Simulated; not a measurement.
# NaHg2 (P6/mmm): settings compared

Aim: see how the results for NaHg2 move with the level of theory and the settings. Levels: RPBE, PBEsol. Tasks: single point, relaxation of cell and atoms.

Program: an electronic-structure code. These are calculated values, not measurements. Logs are shortened: lines on timing, memory, paths and dates and some standing lists are left out, and cuts for length are marked.

## Step 1: Starting point

Symmetry: P6/mmm, No. 191, hexagonal system. Conventional cell: a = 5.029 Å, b = 5.029 Å, c = 3.230 Å, α = 90.00°, β = 90.00°, γ = 120.00°. Around Hg (site symmetry -6m2) lie 5 Hg at 2.90 to 3.23 Å and 6 Na at 3.32 Å. Around Na (site symmetry 6/mmm) lie 2 Na at 3.23 Å and 12 Hg at 3.32 Å.

## Step 2: Single point, RPBE

The input, input.yaml:

```yaml
crystal:
  lattice:
    - [5.029, 0.0, 0.0]
    - [-2.5145, 4.3552417556, 0.0]
    - [0.0, 0.0, 3.2304]
  atoms:
    - { symbol: Hg, position: [0.6666666667, 0.3333333333, 0.5] }
    - { symbol: Hg, position: [0.3333333333, 0.6666666667, 0.5] }
    - { symbol: Na, position: [0.0, 0.0, 0.0] }
hamiltonian:
  xc: rpbe
  pseudopotentials: { kind: paw }
kpoints:
  mp_grid: { grid: [6, 6, 8] }
scf:
  occupations: { method: gaussian, width: 0.1 }
output:
  forces: true
  stress: true
  eigenvalues: true
```

Potentials or basis: built-in PAW.

Command:

```
dft run input.yaml --threads 2 --pin off --max-ram 5632MiB --backend cpu --events-out ev --progress --plain --runs-dir out
```

Standard output:

```text
Warning: RAYON_NUM_THREADS=2 ignored (pool sized by the plan → 2); use --threads N
Engine: dft, aarch64-unknown-linux-gnu
Pseudopotentials: kind: paw
Pseudopotential: Hg, paw, valence charge 20, recommended cutoff 420 eV (normal), Hg.paw
Pseudopotential: Na, paw, valence charge 9, recommended cutoff 420 eV (normal), Na.paw
Functional definition: RPBE
  parameter kappa = 0.804
  parameter beta = 0.06672455060314922
  exchange = rpbe_x(kappa = kappa, mu = beta*pi^2/3)
  correlation = pbe_c(beta = beta)
Crystal: 3 atoms, lattice volume = 70.754 Å³
Basis set: ecut = 420 eV, 1385 PW (Γ), exchange–correlation on 72×72×48 points (8 copies of the dense FFT grid, shifted against one another)
Bands: 30, of which v1, the nominal top of the filled ones, is band 25 counted from 1 (24 counted from 0)
Symmetry: 24 space group operations
Space group: P6/mmm (ITA 191), of the structure as read, at distance tolerance 4.1e-5 Å
k-points: 35 of 288
Non-local potential: Hg, projectors of the file, l = 0: 3, l = 1: 2, l = 2: 2, l = 3: 1
Non-local potential: Na, projectors of the file, l = 0: 3, l = 1: 2, l = 2: 1
PAW form: soft (Blöchl's): semilocal exchange-correlation on the pseudo side does not see the compensation charge
PAW frozen core: Hg, regenerated for the run's functional, and the local potential with it (the file was generated under x = pbe(κ = 0.804, μ = 0.2195149727645171), c = pbe(β = 0.06672455060314922))
PAW frozen core: Na, regenerated for the run's functional, and the local potential with it (the file was generated under x = pbe(κ = 0.804, μ = 0.2195149727645171), c = pbe(β = 0.06672455060314922))
PAW one-centre angular grid: Hg, 590 points (default); XC on 64 Gauss nodes
PAW one-centre angular grid: Na, 110 points (default); XC on 64 Gauss nodes
Initial density: superposition of atomic densities (neutral atoms: chi_scale 0, normalization atom), corrected by the library's trained network
Initial wavefunctions: pseudopotential atomic-orbital guess
Functional: x = rpbe, c = pbe(β = 0.06672455060314922)
SCF iter   1: F=—  HF=-29145.775877 eV  |F-HF|=—  |Δ(HF+E_count)|=         —  Δρ=2.52e-3  dr2=6.85e-3  ethr=1.77e-3  ⟨swp⟩=6.0  Hψ=4037  notcnv=0
preconditioner: auto → Resta (q_TF=auto, 2.566 Å⁻¹)  ε∞=4.8  [insulator: Δε(μ)=0.098 eV  Ē_g=11.276 eV  σ=0.100 eV  W_gap=0.51  n_scr=26 (ndim 8)  ℏωp=22.1 eV  f_vac=0.005  D(μ)=0.68/eV (n_scr^D=0)  ε∞_Penn≈4.8]
SCF iter   2: F=—  HF=-29145.775585 eV  |F-HF|=—  |Δ(HF+E_count)|=   2.92e-4  Δρ=1.12e-3  dr2=2.05e-3  ethr=1.40e-5  ⟨swp⟩=2.1  Hψ=1715  notcnv=0
preconditioner: auto → Kerker (q_TF=auto, 2.566 Å⁻¹)  [metal: Δε(μ)=0.079 eV  Ē_g=11.252 eV  σ=0.100 eV  W_gap=0.42  n_scr=26 (ndim 8)  ℏωp=22.1 eV  f_vac=0.006  D(μ)=0.66/eV (n_scr^D=0)]
SCF iter   3: F=—  HF=-29145.775360 eV  |F-HF|=—  |Δ(HF+E_count)|=   2.25e-4  Δρ=5.02e-4  dr2=5.49e-4  ethr=4.18e-6  ⟨swp⟩=1.8  Hψ=1063  notcnv=0
SCF iter   4: F=—  HF=-29145.775275 eV  |F-HF|=—  |Δ(HF+E_count)|=   8.56e-5  Δρ=1.64e-4  dr2=3.20e-5  ethr=1.12e-6  ⟨swp⟩=2.1  Hψ=1272  notcnv=0
SCF iter   5: F=—  HF=-29145.775262 eV  |F-HF|=—  |Δ(HF+E_count)|=   1.29e-5  Δρ=4.41e-5  dr2=1.40e-6  ethr=6.53e-8  ⟨swp⟩=2.3  Hψ=1550  notcnv=0
SCF iter   6: F=—  HF=-29145.775262 eV  |F-HF|=—  |Δ(HF+E_count)|=   4.37e-7  Δρ=1.63e-5  dr2=2.05e-7  ethr=2.87e-9  ⟨swp⟩=2.0  Hψ=1450  notcnv=0
SCF iter   7: F=-29145.775262 eV  HF=-29145.775262 eV  |F-HF|=1.05e-8  |Δ(HF+E_count)|=   4.90e-8  Δρ=5.54e-6  dr2=1.42e-8  ethr=2.04e-10  ⟨swp⟩=7.7  Hψ=4033  notcnv=0
SCF 1 converged in 7 iterations: F = -29145.775262 eV  dr2 = 1.42e-8
SCF converged after 7 iterations
Free energy (F): -29145.775262 eV
Harris-Foulkes:  -29145.775262 eV  (|F-HF|=1.05e-8)
Internal energy: -29145.772186 eV  (E = F + TS)
E sigma→0 (E₀):  -29145.773724 eV
Entropy (-TS):   -0.003077 eV (-1.026 meV/atom)
Fermi energy:    11.585605 eV
--- Per-component energies (eV) ---
  E_band       = -1075.147343
  E_kinetic    = 1331.014775
  E_local      = -6883.489379  (includes V_loc(G=0)·N_el)
  E_nonlocal   = 255.694522
  E_hartree    = 2859.814835
  E_xc         = -482.908394
  E_vxc        = -577.404711  (∫ρ·V_xc dr)
  E_paw        = -20182.334501  (= ΣΔE_a)
  E_vpaw       = -920.593036  (= ΣTr[D̂ρ^β])
  E_aug_tail   = 0.001860  (compensation charges beyond the density's cutoff)
  E_ewald      = -6043.426098
  E_core_change = -0.139806  (= ΣΔE_core)
  E_smearing   = -0.003077  (= −TS)
  E_closure    = 0.000000  (closes the sum)
  Σ components = -29145.775262   (vs F -29145.775262, Δ=0.00e0)
--- Forces (eV/Å), atoms counted from 1 ---
  atom   1  Hg     0.00000000     0.00000000     0.00000000
  atom   2  Hg     0.00000000    -0.00000000     0.00000000
  atom   3  Na    -0.00000000     0.00000000     0.00000000
  max |Σ_I F_I| component: 1.85e-17 eV/Å
--- Stress (GPa, compression-positive) ---
        5.120469       0.000000       0.000000
        0.000000       5.120469       0.000000
        0.000000       0.000000       3.937049
  P = ⅓ Tr σ = 4.7260 GPa (47.260 kbar)
--- Band table (eV; the first three rows and the last of 35) ---
  k-point 0: bands = ["-103.6840", "-103.6807", "-52.1855", "-52.1855", "-52.1354", "-52.1354", "-52.1255", "-52.1171", "-41.3463", "-13.0923", "-13.0911", "-13.0911", "3.1588", "3.5337", "4.0259", "4.0259", "4.0688", "4.3254", "4.3254", "4.4393", "4.4393", "5.0105", "5.0105", "11.4040", "12.7155", "12.7155", "15.2618", "15.2618", "15.5256", "18.9676"]
  k-point 1: bands = ["-103.6840", "-103.6806", "-52.1853", "-52.1853", "-52.1352", "-52.1352", "-52.1281", "-52.1196", "-41.3457", "-13.1039", "-13.0897", "-13.0897", "3.2451", "3.8103", "4.0279", "4.0279", "4.2638", "4.3395", "4.3395", "4.3429", "4.3429", "4.9485", "4.9485", "11.5545", "13.0336", "13.0336", "15.4778", "15.4778", "15.7217", "16.8352"]
  k-point 2: bands = ["-103.6839", "-103.6805", "-52.1848", "-52.1848", "-52.1348", "-52.1348", "-52.1344", "-52.1257", "-41.3441", "-13.1318", "-13.0864", "-13.0864", "3.3831", "3.9944", "3.9944", "4.1654", "4.1654", "4.3763", "4.3763", "4.7155", "4.7587", "4.8009", "4.8009", "12.0635", "13.8265", "13.8803", "13.8803", "16.0982", "16.0982", "16.3104"]
  k-point 34: bands = ["-103.6820", "-103.6820", "-52.1885", "-52.1592", "-52.1592", "-52.1387", "-52.1387", "-52.1299", "-41.3419", "-13.1704", "-13.0824", "-13.0824", "3.4498", "3.5659", "3.8533", "3.8533", "4.0949", "4.0949", "4.7550", "5.2105", "5.2105", "5.4332", "9.1131", "9.1131", "11.6070", "11.9072", "11.9072", "16.0362", "19.3001", "19.3001"]
```

It took 1.9 s on 2 threads of Arm Neoverse V1, shared host; peak memory 0.36 GiB.

What came out:

```yaml
Free_energy: -29145.7753 eV
Pressure: 4.7 GPa
Band_gap_on_the_k_mesh: none (metal or under the smearing width)
```

Caveat: the PAW data sets come from PBE, with cores solved anew for the run's functional, which leaves a small shift of forces and pressure. Spin-orbit coupling is left out, which matters for the levels of Hg.

## Step 3: Single point, PBEsol

input.yaml, as its differences from that of step 2:

```diff
@@ -10,3 +10,3 @@
 hamiltonian:
-  xc: rpbe
+  xc: pbesol
   pseudopotentials: { kind: paw }
```

Potentials or basis: built-in PAW.

Command:

```
dft run input.yaml --threads 2 --pin off --max-ram 5632MiB --backend cpu --events-out ev --progress --plain --runs-dir out
```

Wall time 2 s (2 threads of Arm Neoverse V1, shared host); peak memory 0.36 GiB.

The run converged. Its results:

```yaml
Free_energy: -28812.6959 eV
Pressure: -0.4 GPa
Band_gap_on_the_k_mesh: none (metal or under the smearing width)
```

Stress tensor (GPa, compression positive):
```
-0.19  0.00  0.00
 0.00 -0.19  0.00
 0.00  0.00 -0.74
```

Levels at points of the mesh, in eV from the Fermi level:
```
             k point  band 21  band 22  band 23  band 24  band 25  band 26  band 27  band 28
  (0.00, 0.00, 0.00)    -7.02    -6.44    -6.44    -0.17     1.13     1.13     3.67     3.67
 (0.00, 0.00, -0.50)    -6.89    -5.93    -4.02    -2.31     2.81     3.97     3.98     3.98
 (0.00, -0.50, 0.00)    -6.40    -6.37    -5.48    -5.15    -0.74     1.00     7.64     8.02
(0.00, -0.50, -0.50)    -6.26    -6.06    -2.94    -2.16    -0.51     1.05     1.75     3.72
```

Caveat: the PAW data sets come from PBE, with cores solved anew for the run's functional, which leaves a small shift of forces and pressure. Spin-orbit coupling is left out, which matters for the levels of Hg.

## Step 4: Relaxation of cell and atoms, PBEsol (volume scaled by 1.04)

The input, input.yaml:

```yaml
crystal:
  lattice:
    - [5.09517864, 0.0, 0.0]
    - [-2.54758932, 4.4125541391, 0.0]
    - [0.0, 0.0, 3.27291014]
  atoms:
    - { symbol: Hg, position: [0.6666666667, 0.3333333333, 0.5] }
    - { symbol: Hg, position: [0.3333333333, 0.6666666667, 0.5] }
    - { symbol: Na, position: [0.0, 0.0, 0.0] }
hamiltonian:
  xc: pbesol
  pseudopotentials: { kind: paw }
kpoints:
  mp_grid: { grid: [6, 6, 8] }
scf:
  occupations: { method: methfessel_paxton, width: 0.2 }
output:
  forces: true
  stress: true
  eigenvalues: true
  write_density: true
  write_potential: true
  elf: true
  volumetric_format: npy
relax:
  f_tol: 0.01
  max_steps: 40
  cell: { stress_tol: 0.05 }
```

Command:

```
dft run input.yaml --threads 2 --pin off --max-ram 5632MiB --backend cpu --events-out ev --progress --plain --runs-dir out
```

Wall time 11 s (2 threads of Arm Neoverse V1, shared host); peak memory 0.38 GiB.

It converged, with:

| Item | Value |
| --- | --- |
| Free energy | -28812.6950 eV |
| Relaxed volume | 23.31 Å³/atom |
| Relaxed cell | a = 5.030 Å, b = 5.030 Å, c = 3.191 Å, α = 90.00°, β = 90.00°, γ = 120.00° |
| Space group after relaxing (to 0.05 Å) | P6/mmm (No. 191) |
| Energy gained by relaxing | 5.8 meV/atom |
| Ionic steps | 5 |
| Pressure after relaxing | 0.0 GPa |
| Band gap on the k mesh | none (metal or under the smearing width) |

Step by step:
```csv
step,energy change (eV),largest force (eV/Å),volume (Å³)
1,0.0000,0.0000,73.58
2,-0.0154,0.0000,71.17
3,-0.0180,0.0000,69.61
4,-0.0181,0.0000,69.92
5,-0.0174,0.0000,69.92
```

Final structure:
```yaml
crystal:
  lattice:
    - [5.02996, 0.00000, 0.00000]
    - [-2.51498, 4.35608, 0.00000]
    - [0.00000, 0.00000, 3.19088]
  atoms:
    - { symbol: Hg, position: [0.66667, 0.33333, 0.50000] }
    - { symbol: Hg, position: [0.33333, 0.66667, 0.50000] }
    - { symbol: Na, position: [0.00000, 0.00000, 0.00000] }
```

Levels at points of the mesh, in eV from the Fermi level:
| k point | band 20 | band 21 | band 22 | band 23 | band 24 | band 25 | band 26 | band 27 | band 28 | band 29 |
| --- | --- | --- | --- | --- | --- | --- | --- | --- | --- | --- |
| (0.00, 0.00, 0.00) | -7.01 | -7.01 | -6.44 | -6.44 | -0.22 | 1.06 | 1.06 | 3.62 | 3.62 | 3.87 |
| (0.00, 0.00, -0.50) | -6.92 | -6.92 | -5.90 | -3.90 | -2.33 | 2.91 | 3.93 | 4.02 | 4.02 | 6.11 |
| (0.00, -0.50, 0.00) | -6.58 | -6.42 | -6.37 | -5.51 | -5.20 | -0.80 | 0.96 | 7.58 | 7.98 | 8.27 |
| (0.00, -0.50, -0.50) | -6.35 | -6.24 | -6.06 | -2.84 | -2.08 | -0.52 | 1.05 | 1.79 | 3.77 | 5.36 |

Caveat: the plane-wave basis is chosen anew once the cell has moved, so the energies of steps on either side of that aren't comparable; the PAW data sets come from PBE, with cores solved anew for the run's functional, which leaves a small shift of forces and pressure. Spin-orbit coupling is left out, which matters for the levels of Hg.

## Step 5: The runs side by side

```csv
task,level,cell,smearing,gap on the mesh (eV),pressure (GPa)
single point,RPBE,as given,gaussian 0.1 eV,none,4.7
single point,PBEsol,as given,gaussian 0.1 eV,none,-0.4
relaxation of cell and atoms,PBEsol,relaxed from: volume scaled by 1.04,methfessel-paxton 0.2 eV,none,0.0
```

Alike in all rows: potentials or basis built-in PAW; no spin polarisation; k mesh 6 × 6 × 8; cutoff (eV) 420.

Caveats: the PAW data sets come from PBE, with cores solved anew for the run's functional, which leaves a small shift of forces and pressure; the plane-wave basis is chosen anew once the cell has moved, so the energies of steps on either side of that aren't comparable (some runs).

Absolute energies hang on the potentials; compare differences alone.
